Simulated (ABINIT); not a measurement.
The system is LuAs.

```
Lu As
1.0
     0.00000    2.83819    2.83819
     2.83819    0.00000    2.83819
     2.83819    2.83819    0.00000
Lu As
1 1
Direct
  0.50000 0.50000 0.50000
  0.00000 0.00000 0.00000
```

The cell is a database's computed one.

* Program: ABINIT 10.8.3 (patched build)
* Task: relaxation of cell and atoms
* Functional: PBEsol
* Potentials or basis: PseudoDojo NC SR PBEsol v0.4.1 standard
* Cutoff: 1361 eV
* k mesh: 6 × 6 × 6
* Occupations: fermi-dirac, width 0.05 eV
* Spin: no spin polarisation

At the start: pressure -2.8 GPa; volume 22.86 Å³/atom.

Problem. Where does the relaxation end?

Solution. Over 4 steps the energy falls by 7.2 meV/atom and the volume is 22.06 Å³/atom (-3.5 %); space group Fm-3m (No. 225, to 0.05 Å).

Step by step:
```csv
step,energy change (eV),largest force (eV/Å),pressure (GPa),volume (Å³)
1,0.0000,0.0000,-2.79,45.73
2,-0.0060,0.0000,-2.16,45.34
3,-0.0144,0.0000,0.07,44.08
4,-0.0144,0.0000,0.00,44.11
```

Final structure:
```xyz
2
Lattice="0.0000 2.8044 2.8044 2.8044 0.0000 2.8044 2.8044 2.8044 0.0000" Properties=species:S:1:pos:R:3 pbc="T T T"
Lu    2.8044    2.8044    2.8044
As    0.0000    0.0000    0.0000
```

Cost: the PBEsol cell relaxation behind this (2 atoms in its input) took 2.5 min (wall time) on 4 MPI ranks of Arm Neoverse V2. Command: `mpirun --bind-to none -np 4 abinit run.abi > log 2>&1`. The host was shared with other jobs, which can slow a run.
